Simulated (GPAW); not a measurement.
Ag:

```
Ag
1.0
     0.00000    2.04275    2.04275
     2.04275    0.00000    2.04275
     2.04275    2.04275    0.00000
Ag
1
Cartesian
  0.0000 0.0000 0.0000
```

| Item | Value |
| --- | --- |
| Program | GPAW 26.7.0 |
| Task | relaxation of cell and atoms |
| Functional | PBEsol |
| Dispersion | D4 |
| Potentials or basis | PAW data sets generated in the run's folder for this functional |
| Cutoff | 600 eV |
| Basis | pw |
| k mesh | 11 × 11 × 11 |
| Occupations | fermi-dirac, width 0.05 eV |
| Spin | no spin polarisation |

At the start: pressure -5.8 GPa; volume 17.05 Å³/atom.

Problem. Where does the relaxation end?

Solution. Over 4 steps the energy falls by 16.2 meV/atom and the volume is 16.21 Å³/atom (-4.9 %); space group Fm-3m (No. 225, to 0.05 Å).

The path:
| step | energy change (eV) | largest force (eV/Å) | pressure (GPa) | volume (Å³) |
| --- | --- | --- | --- | --- |
| 1 | 0.0000 | 0.0000 | -5.78 | 17.05 |
| 2 | -0.0124 | 0.0000 | -2.97 | 16.60 |
| 3 | -0.0162 | 0.0000 | 0.33 | 16.17 |
| 4 | -0.0162 | 0.0000 | -0.01 | 16.21 |

Final structure:
```
Ag
1.0
     0.00000    2.00888    2.00888
     2.00888    0.00000    2.00888
     2.00888    2.00888    0.00000
Ag
1
Direct
  0.00000 0.00000 0.00000
```

Caveat: the real-space grid changes only in steps as the cell moves; pairwise dispersion overbinds metals, which lowers pressure and volume.

Time and hardware: the PBEsol+D4 cell relaxation behind this needed 43 s of wall time on one thread of Intel Xeon Platinum 8488C (Sapphire Rapids). The host was shared with other jobs, which can slow a run.
